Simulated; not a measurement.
# Ti2AlN: convergence and cost

An exercise on one series of results from a longer session: the logs are not shown, and one member is left open.

Method: DFT PBE, scalar-relativistic, plane waves, PAW.

1 further run of the same task is left out (set aside as unsound or not needed). Runs told in other sessions of the task aren't counted.

### The system as given

Symmetry: P6_3/mmc, No. 194, hexagonal system. Conventional cell: a = 2.980 Å, b = 2.980 Å, c = 13.624 Å, α = 90.00°, β = 90.00°, γ = 120.00°. Ti (site symmetry 3m) is surrounded by 3 N at 2.08 Å. Al (site symmetry -6m2) has 6 Ti at 2.82 Å and 6 Al at 2.98 Å in its first shell of neighbours. N (site symmetry -3m) has 6 Ti at 2.08 Å in its first shell of neighbours.

Coordinates:

```cif
data_structure
_symmetry_space_group_name_H-M 'P6_3/mmc'
_symmetry_Int_Tables_number 194
_cell_length_a 2.9800
_cell_length_b 2.9800
_cell_length_c 13.6244
_cell_angle_alpha 90.000
_cell_angle_beta 90.000
_cell_angle_gamma 120.000
_cell_volume 104.78
loop_
_atom_site_label
_atom_site_type_symbol
_atom_site_symmetry_multiplicity
_atom_site_Wyckoff_symbol
_atom_site_fract_x
_atom_site_fract_y
_atom_site_fract_z
_atom_site_occupancy
Ti1 Ti 4 f 0.33333 0.66667 0.08584 1
Al1 Al 2 d 0.33333 0.66667 0.75000 1
N1 N 2 a 0.00000 0.00000 0.00000 1
```

The structure comes from the Materials Project (structure only); it is used as listed.

### The base run, which the others are set against

Contents of input.yaml:

```yaml
crystal:
  lattice:
    - [2.9800311064, 0.0, 0.0]
    - [-1.4900155532, 2.5807826422, 0.0]
    - [0.0, 0.0, 13.62440329]
  atoms:
    - { symbol: Ti, position: [0.33333333, 0.66666667, 0.08584332] }
    - { symbol: Ti, position: [0.66666667, 0.33333333, 0.58584332] }
    - { symbol: Ti, position: [0.66666667, 0.33333333, 0.91415668] }
    - { symbol: Ti, position: [0.33333333, 0.66666667, 0.41415668] }
    - { symbol: Al, position: [0.33333333, 0.66666667, 0.75] }
    - { symbol: Al, position: [0.66666667, 0.33333333, 0.25] }
    - { symbol: "N", position: [0.0, 0.0, 0.0] }
    - { symbol: "N", position: [0.0, 0.0, 0.5] }
basis:
  ecutwfc: 420
kpoints:
  mp_grid: { grid: [12, 12, 4] }
hamiltonian:
  xc: pbe
scf:
  occupations: { method: gaussian, width: 0.1 }
output:
  forces: true
  stress: true
  eigenvalues: true
  populations: true
```

It was run beforehand and gave: -1481.3834 eV/atom at zero smearing, pressure 1.42 GPa, largest force 0.132 eV/Å, no gap on the mesh, in 7 SCF cycles and 17 s.

Set-up of the first run:

Contents of input.yaml:

```yaml
crystal:
  lattice:
    - [2.9800311064, 0.0, 0.0]
    - [-1.4900155532, 2.5807826422, 0.0]
    - [0.0, 0.0, 13.62440329]
  atoms:
    - { symbol: Ti, position: [0.3333333333, 0.6666666667, 0.08584332] }
    - { symbol: Ti, position: [0.6666666667, 0.3333333333, 0.58584332] }
    - { symbol: Ti, position: [0.6666666667, 0.3333333333, 0.91415668] }
    - { symbol: Ti, position: [0.3333333333, 0.6666666667, 0.41415668] }
    - { symbol: Al, position: [0.3333333333, 0.6666666667, 0.75] }
    - { symbol: Al, position: [0.6666666667, 0.3333333333, 0.25] }
    - { symbol: "N", position: [0.0, 0.0, 0.0] }
    - { symbol: "N", position: [0.0, 0.0, 0.5] }
basis:
  ecutwfc: 150
kpoints:
  mp_grid: { grid: [12, 12, 4] }
hamiltonian:
  xc: pbe
scf:
  occupations: { method: gaussian, width: 0.1 }
output:
  forces: true
  stress: true
  eigenvalues: true
```

Command:

```
$ dft run input.yaml --threads 2 --pin off --max-ram 5120MiB --backend cpu --events-out ev --progress --plain --runs-dir out
```

Among the steps run: Plane-wave cutoff set to 150 eV; Plane-wave cutoff: 200 eV; Plane-wave cutoff: 250 eV; Plane-wave cutoff: 300 eV; Plane-wave cutoff set to 350 eV; Plane-wave cutoff set to 380 eV; Plane-wave cutoff: 460 eV; Plane-wave cutoff set to 520 eV; Plane-wave cutoff: 600 eV; Plane-wave cutoff set to 700 eV; Plane-wave cutoff set to 850 eV.

One of the session's tables, all rows but one given; the rest of the session is left out.

It belongs to the step «The sweep of the plane-wave cutoff side by side». 

```
cutoff (eV)  ΔE (meV/atom)  pressure (GPa)  largest change of a force component (eV/Å)
        150          14065           14.58                                       3.277
        200           3431            4.68                                       0.355
        250            802           -2.21                                       0.715
        300            153            1.77                                       0.047
        350           22.8            1.52                                       0.017
        380              ?               ?                                           ?
        420           2.41            1.42                                       0.000
        460           1.11            1.41                                       0.000
        520           0.56            1.41                                       0.000
        600           0.31            1.41                                       0.000
        700           0.11            1.41                                       0.000
        850           0.00            1.41                                       0.000
```

**Question.** Estimate the row for cutoff (eV) = 380.

Worked estimate for «ΔE (meV/atom)». A straight line through the neighbours (350, 22.8) and (420, 2.41) gives 22.8 + (2.41 − 22.8) × (380 − 350) / (420 − 350) = 14.06; a parabola fitted to 4 rows on both sides gives 0.73.

The run gave: ΔE (meV/atom): 7.73; pressure (GPa): 1.44; largest change of a force component (eV/Å): 0.003. In «ΔE (meV/atom)» the line misses by +6.33 and the parabola by -7.00. Between these rows the values bend or scatter more than so simple an estimate can follow.

Caveats from the session: Warnings in the runs' records: cutoff below recommended.

Run times: 12 of the runs behind this (PBE single point; inputs of 8 atoms) took 6 to 44 s of wall time each (median 15 s), on 2 threads of Intel Xeon at 2.5 GHz (Skylake/Cascade Lake). The hosts were shared with other jobs. The program was a development build.
